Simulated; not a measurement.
BaTiO3 (Barioperovskite):

```
Ba Ti O
1.0
     3.98550    0.00000    0.00000
     0.00000    2.83690    2.84515
     0.00000   -2.83690    2.84515
Ba Ti O
1 1 3
Direct
  0.00000 0.00000 0.00000
  0.50000 0.51240 0.51240
  0.50000 0.99184 0.50524
  0.50000 0.50524 0.99184
  0.00000 0.48740 0.48740
```

Program: an electronic-structure code. Alike in all runs: task band structure; potentials or basis all-electron LAPW, scalar-relativistic; no spin polarisation; cell as given; k mesh 7 × 7 × 7; cutoff (eV) 386; smearing fermi-dirac 0.05 eV; basis error allowed 0.002 eV/atom.

Task: Order these runs on this cell by their pressure, lowest first.
A. level PBEsol
B. level LDA
C. level r2SCAN

Result: B (-8.6 GPa), A (-3.9 GPa), C (-0.9 GPa).

Time and hardware: 3 timed runs behind this (inputs of 5 atoms) took 40 to 41 s of wall time each, on 4 threads of Intel Xeon Platinum 8375C (Ice Lake). The hosts were shared with other jobs. The program was a development build.
